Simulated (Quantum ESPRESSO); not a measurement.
TiNi:

```xyz
2
Lattice="2.9881 0.0000 0.0000 0.0000 2.9881 0.0000 0.0000 0.0000 2.9881" Properties=species:S:1:pos:R:3 pbc="T T T"
Ni    0.0000    0.0000    0.0000
Ti    1.4940    1.4940    1.4940
```

The cell comes from a database or a generator and needn't be the stable form of this composition.

```yaml
Program: Quantum ESPRESSO 7.5
Task: single point
Functional: PBE
Potentials_or_basis: SSSP 1.3 efficiency PBE
Cutoff: 748 eV
Density_cutoff: 5987 eV
k_mesh: 9 × 9 × 9
Occupations: fermi-dirac, width 0.05 eV
Spin: collinear spin, ferromagnetic start
Starting_moments: "[1.0, 1.0] μB"
```

On this cell: pressure 3.7 GPa; largest force zero by symmetry; net moment 0.00 μB per cell; band gap on the k mesh none (metal or under the smearing width).

The same run follows on a disturbed copy (atoms moved at random, drawn with an rms of 0.05 Å):

```
CELL_PARAMETERS angstrom
2.98807 0.00000 0.00000
0.00000 2.98807 0.00000
0.00000 0.00000 2.98807
ATOMIC_POSITIONS crystal
Ni 0.98114 0.00126 0.98664
Ti 0.50187 0.49515 0.50955
```

Task: What changes?

Result: The energy (extrapolated to zero smearing) moves by +9.9 meV/atom; pressure 4.1 GPa; largest force 0.416 eV/Å; net moment 0.00 μB per cell; band gap on the k mesh none (metal or under the smearing width).

Forces on the atoms (eV/Å):
```
Ni   0.274 -0.081  0.302
Ti  -0.274  0.081 -0.302
```

Stress tensor (GPa, compression positive):
```
 4.06 -0.03  0.13
-0.03  4.22 -0.04
 0.13 -0.04  4.02
```

Cost: of two timed runs behind this (PBE single point; inputs of 2 atoms), the shorter took 83 s of wall time and the longer 12 min, on one thread of Arm Neoverse V2. Launch command of the longer: `OMP_NUM_THREADS=1 pw.x -in pw.in > pw.out`. The hosts were shared, so the times are rough.
